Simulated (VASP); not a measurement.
A calculation with VASP 6.6.1 of SiRu (native input, structure from a POSCAR):

File INCAR:

```
PREC     = Accurate       # precision mode
ENCUT    = 520            # plane-wave cutoff, eV
EDIFF    = 1E-6           # SCF threshold, eV
ISMEAR   = 0              # smearing method
SIGMA    = 0.05           # smearing width, eV
LREAL    = False          # projectors in reciprocal space
LASPH    = True           # aspherical terms in the spheres
NELM     = 100            # most SCF steps
ALGO     = Normal         # electronic algorithm
ISIF     = 2              # what is computed and relaxed
LWAVE    = False          # write WAVECAR
LCHARG   = False          # write CHGCAR
GGA      = CA             # functional
```

File KPOINTS:

```
Automatic mesh
0
Gamma
  9 9 9
```

POSCAR

```
SiRu
2.9161
    1.000008254175      0.000000000000      0.000000000000
    0.000000000000      1.000008254175      0.000000000000
    0.000000000000      0.000000000000      1.000008254175
Ru Si
1 1
Direct
    0.0000000000      0.0000000000      0.0000000000
    0.5000000000      0.5000000000      0.5000000000
```

Potentials or basis: VASP PAW LDA potentials, release 64 (Ru_pv, Si).

The run is started by

```console
$ cat potpaw_LDA.64/Ru_pv/POTCAR potpaw_LDA.64/Si/POTCAR > POTCAR
$ mpirun -np 1 vasp_std > vasp.out
```

The cell comes from a database or a generator and needn't be the stable form of this composition.

**Question.** Write the same calculation in another form: ASE script, structure from a POSCAR.

**Answer.** As run:

The input run.py:

```python
from ase.calculators.vasp import Vasp
from ase.dft.bandgap import bandgap
from ase.io import read

atoms = read('POSCAR')
calc = Vasp(
    directory='calc',
    xc='lda',
    pp='LDA',
    setups='materialsproject',
    prec='Accurate',
    encut=520,
    ediff=1e-06,
    ismear=0,
    sigma=0.05,
    lreal=False,
    lasph=True,
    nelm=100,
    algo='Normal',
    isif=2,
    lwave=False,
    lcharg=False,
    kpts=[9, 9, 9],
    gamma=True,
)
atoms.calc = calc

print('energy (eV):', atoms.get_potential_energy())
print('free energy (eV):', atoms.get_potential_energy(force_consistent=True))
print('forces (eV/A):')
print(atoms.get_forces())
print('stress (eV/A^3, Voigt):', atoms.get_stress())
print('Fermi level (eV):', calc.get_fermi_level())
gap, top, bottom = bandgap(calc)
print('band gap (eV):', gap, 'from (spin, k, band)', top, 'to', bottom)
```

Contents of POSCAR:

```
SiRu
1.0
    2.9161240700      0.0000000000      0.0000000000
    0.0000000000      2.9161240700      0.0000000000
    0.0000000000      0.0000000000      2.9161240700
Ru Si
1 1
Direct
    0.0000000000      0.0000000000      0.0000000000
    0.5000000000      0.5000000000      0.5000000000
```

Potentials or basis: VASP PAW LDA potentials, release 64 (Ru_pv, Si).

Launch:

```sh
$ python run.py
```

Both were run:

|  | native input, structure from a POSCAR | ASE script, structure from a POSCAR |
| --- | --- | --- |
| Pressure | -5.5 GPa | -5.5 GPa |
| Band gap on the k mesh | none (metal or under the smearing width) | none (metal or under the smearing width) |

Keys that steer only the numerical path or the files written may differ.

Timing: of two timed runs behind this (LDA single point; inputs of 2 atoms), the shorter took 12 s of wall time and the longer 15 s, on one MPI rank of Intel Xeon Platinum 8559C (Emerald Rapids). The hosts were shared with other jobs.
